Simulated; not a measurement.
HgTe: the effect of functional

HgTe:

```
Hg Te
1.0
     0.00000    3.22185    3.22185
     3.22185    0.00000    3.22185
     3.22185    3.22185    0.00000
Hg Te
1 1
Direct
  0.00000 0.00000 0.00000
  0.50000 0.50000 0.50000
```

Measurements of this composition are mostly on another form, of space group No. 216.

The cell isn't the ideal one: volume scaled by 1.04.

Alike in all runs:

| Quantity | Value |
| --- | --- |
| Program | unnamed code |
| Task | single point |
| Potentials or basis | all-electron LAPW, scalar-relativistic |
| Cutoff | 181 eV (chosen from the basis error) |
| Basis error allowed | 0.001 eV/atom |
| k mesh | 7 × 7 × 7 |
| Occupations | fermi-dirac, width 0.05 eV |
| Spin | no spin polarisation |

Q: One run gave: pressure -7.1 GPa. Which functional did it use?
A. LDA
B. PBEsol
C. r2SCAN

A: B.

| functional | pressure (GPa) |
| --- | --- |
| LDA | -8.4 |
| PBEsol | -7.1 |
| r2SCAN | -5.8 |

Runs at the PBE level aren't shown here.

Wall times with 2 atoms in the input: LDA single point, 5.3 s; PBEsol single point, 5.8 s; r2SCAN single point, 9.9 s. They ran on one thread of AMD EPYC 7R43 (Zen 3). The times give a sense of scale, and aren't a controlled comparison. The hosts were shared, and the program was a development build.
